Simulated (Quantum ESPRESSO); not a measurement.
This Quantum ESPRESSO 7.5 run on AgAu needs a look.

The input pw.in:

```
&CONTROL
  calculation = 'scf'
  prefix = 'pwscf'
  outdir = './tmp'
  pseudo_dir = './pseudo'
  tprnfor = .true.
  tstress = .true.
  disk_io = 'nowf'
/
&SYSTEM
  ibrav = 0
  nat = 2
  ntyp = 2
  ecutwfc = 56
  ecutrho = 448
  nbnd = 22
  occupations = 'smearing'
  smearing = 'fd'
  degauss = 0.00367493
/
&ELECTRONS
  conv_thr = 4d-10
  electron_maxstep = 100
  mixing_beta = 0.5
/
ATOMIC_SPECIES
Au   196.9666 au_pbesol_v1.uspp.F.UPF
Ag   107.8682 ag_pbesol_v1.4.uspp.F.UPF
CELL_PARAMETERS angstrom
   1.4575878671    0.8415387474    4.7306410783
  -1.4575878671    0.8415387474    4.7306410783
   0.0000000000   -1.6830774949    4.7306410783
ATOMIC_POSITIONS crystal
Xx     0.5000000000    0.5000000000    0.5000000000
Ag     0.0000000000    0.0000000000    0.0000000000
K_POINTS automatic
11 11 11 0 0 0
```

Potentials or basis: GBRV 1.5 PBEsol.

Launch:

```console
$ OMP_NUM_THREADS=1 mpirun -n 2 pw.x -nk 2 -in pw.in > pw.out
```

pw.out:

```text
This program is part of the open-source Quantum ESPRESSO suite
     for quantum simulation of materials; please cite
         "P. Giannozzi et al., J. Phys.:Condens. Matter 21 395502 (2009);
         "P. Giannozzi et al., J. Phys.:Condens. Matter 29 465901 (2017);
         "P. Giannozzi et al., J. Chem. Phys. 152 154105 (2020);
     in publications or presentations arising from this work. More details at

 %%%%%%%%%%%%%%%%%%%%%%%%%%%%%%%%%%%%%%%%%%%%%%%%%%%%%%%%%%%%%%%%%%%%%%%%%%%%%%
     Error in routine read_cards (1):
     species Xx in ATOMIC_POSITIONS is nonexistent
 %%%%%%%%%%%%%%%%%%%%%%%%%%%%%%%%%%%%%%%%%%%%%%%%%%%%%%%%%%%%%%%%%%%%%%%%%%%%%%

     stopping ...

"abort". This may have caused other processes in the application to be
```

Q: Diagnose the run.

A: The input was rejected before any iteration. The input holds a flaw that was put in on purpose: atom of an undeclared species.

Cost: the PBEsol single point behind this (2 atoms in its input) lasted 0.68 s of wall time on 2 MPI ranks of Intel Xeon 6975P-C (Granite Rapids). The host was shared with other jobs.
